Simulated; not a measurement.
Structures of NbInO₄: which is lowest?

Plane-wave DFT with scalar-relativistic PAW potentials, cutoff 420 eV, Γ-centred meshes chosen by cell and gap, Gaussian smearing with energies taken to zero width. Every cell was relaxed (cell and atoms) in a run of its own, within the symmetry of its start. Functional: PBE.

Relaxed structures (starts from databases or built by putting these elements on another compound's sites):
A. I4_1/amd, 12 atoms in the computed cell, a = 6.992 Å, c = 6.884 Å; sites (symmetry × multiplicity) Nb -4m2 × 4, In -4m2 × 4, O .m. × 16; start: built
B. P2/c, 12 atoms in the computed cell, a = 4.895 Å, b = 5.875 Å, c = 5.200 Å, β = 91.0°; sites (symmetry × multiplicity) Nb 2 × 2, In 2 × 2, O 1 × 4 + 1 × 4; start: database

Problem. Rank them by energy. Could pressure change the order?

Solution.
| structure | group | E − E(lowest) (meV/atom) | V (Å³/atom) | gap on mesh (eV) |
| --- | --- | --- | --- | --- |
| B | P2/c | 0.0 | 12.46 | 3.15 |
| A | I4_1/amd | 163 | 14.02 | 3.34 |

B is lowest, 163 meV/atom under A. The lowest is also the densest of these, so pressure wouldn't bring one of the others in at first order. Other structures may lie lower than all of these, and vibrations aren't counted.

Time and hardware: of two timed runs behind this (PBE cell relaxation; inputs of 12 atoms), the shorter needed 1.9 min of wall time and the longer 4.2 min, on one thread of Intel Xeon at 2.5 GHz (Skylake/Cascade Lake). The hosts were shared, and the program was a development build.
